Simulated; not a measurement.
The system is YbMg2Bi2.

```xyz
5
Lattice="4.7258 0.0000 0.0000 -2.3629 4.0927 0.0000 0.0000 0.0000 7.6453" Properties=species:S:1:pos:R:3 pbc="T T T"
Bi    0.0000    2.7284    5.8013
Bi    2.3629    1.3642    1.8440
Yb    0.0000    0.0000    0.0000
Mg    0.0000    2.7284    2.8226
Mg    2.3629    1.3642    4.8227
```

- Program: an electronic-structure code
- Task: relaxation of cell and atoms
- Functional: PBEsol
- Potentials or basis: built-in PAW
- Cutoff: 420 eV (not typed: the program's choice for these potentials)
- k mesh: 7 × 7 × 4
- Occupations: fermi-dirac, width 0.05 eV
- Spin: collinear spin, ferromagnetic start
- Starting moments: [0.0, 0.0, 1.0, 0.0, 0.0] μB

At the start: volume 29.57 Å³/atom.

**Question.** How do energy, volume and symmetry change on relaxing?

**Answer.** It ends after 5 steps and the volume is 29.02 Å³/atom (-1.9 %); space group P-3m1 (No. 164, to 0.05 Å); moment 0.00 μB per cell.

Step by step:
```csv
step,energy change (eV),largest force (eV/Å),volume (Å³)
1,0.0000,0.2240,147.87
2,-0.0199,0.1324,145.10
3,-0.0233,0.0147,145.27
4,-0.0235,0.0007,145.10
5,-0.0230,0.0007,145.10
```

Final structure:
```
CELL_PARAMETERS angstrom
4.73581 0.00000 0.00000
-2.36791 4.10134 0.00000
0.00000 0.00000 7.47043
ATOMIC_POSITIONS crystal
Bi 0.33333 0.66667 0.76649
Bi 0.66667 0.33333 0.23351
Yb 0.00000 0.00000 0.00000
Mg 0.33333 0.66667 0.36763
Mg 0.66667 0.33333 0.63237
```

Caveat: the plane-wave basis is chosen anew once the cell has moved, so the energies of steps on either side of that aren't comparable; without U or exact exchange the f levels are misplaced, which can shift volumes; the PAW data sets come from PBE, with cores solved anew for the run's functional, which leaves a small shift of forces and pressure; the starting moments weren't kept.

Run time: the PBEsol cell relaxation behind this (5 atoms in its input) took 66 s on 2 threads of Intel Xeon Platinum 8375C (Ice Lake), with a peak memory of 0.69 GiB. Launch command: `dft run input.yaml --threads 2 --pin off --max-ram 5632MiB --backend cpu --events-out ev --progress --plain --runs-dir out`. The host was shared with other jobs. The program was a development build.
